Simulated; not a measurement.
A 2-atom cell of ZnSe started from a crystallographic database, relaxed with r2SCAN. Space group F-43m (No. 216), cubic; a = 5.665 Å in the conventional setting, 22.72 Å³ an atom. Zn has 4 Se at 2.45 Å; Se has 4 Zn at 2.45 Å.

The axes x, y and z are those of this cell:
```xyz
2
Lattice="0.0000 2.8324 2.8324 2.8324 0.0000 2.8324 2.8324 2.8324 0.0000" Properties=species:S:1:pos:R:3 pbc="T T T"
Zn    0.0000    0.0000    0.0000
Se    1.4162    1.4162    1.4162
```

Unstrained: PBE gives a direct gap of 1.294 eV at Γ. The r2SCAN gap is direct at Γ: 1.869 eV. The HSE06 gap is direct at Γ: 2.422 eV. Meshes: PBE 8×8×8, r2SCAN 8×8×8, HSE06 6×6×6. Strains are changes of length per length, and xy shears are angles. After each strain the atoms were relaxed again with r2SCAN within the symmetry that the strain leaves, so tilts or polar shifts that break it weren't tested; points keep the names that they have in the unstrained zone. Spin-unpolarised throughout; all numbers are computed.

Q: Estimate what uniaxial +2.36 % along x, other directions held does to the gap.

A: PBE: the gap goes from 1.294 to 1.170 eV (-0.124 eV); with r2SCAN the top three valence levels at Γ, degenerate before, become 2+1 from the top over 91 meV. r2SCAN: the gap goes from 1.869 to 1.738 eV (-0.131 eV). HSE06: the gap goes from 2.422 to 2.284 eV (-0.138 eV). The r2SCAN energy rises by 3.4 meV an atom.

Q: Apply xy shear, engineering strain (angle) -4.22 %. How far does the gap move, against the unstrained cell?

A: PBE: the gap goes from 1.294 to 1.151 eV (-0.143 eV); with r2SCAN the top three valence levels at Γ, degenerate before, become 1+1+1 from the top over 251 meV. r2SCAN: the gap goes from 1.869 to 1.718 eV (-0.151 eV). HSE06: the gap goes from 2.422 to 2.266 eV (-0.156 eV). The r2SCAN energy rises by 5.2 meV an atom.

Spin-orbit coupling is left out.

The meshes of the hybrids are coarse, so their gaps aren't converged to the digits shown.

The splittings at Γ are without spin-orbit coupling, which regroups them where it is of like size or larger.

Wall-clock times with 2 atoms in the input: PBE single point (3 runs), 1.4 to 3.8 s each; r2SCAN single point (3 runs), 3.2 to 7.7 s each; HSE06 single point (3 runs), 70 s to 1.8 min each. They ran on 4 threads of AMD EPYC 7R43 (Zen 3) or Intel Xeon Platinum 8259CL (Skylake/Cascade Lake). Launch command: `dft run input.yaml --threads 4 --pin off --max-ram 5529MiB --backend cpu --events-out ev --progress --plain --runs-dir out`. Each time covers all that its run computed. The hosts were shared with other jobs. The program was a development build.
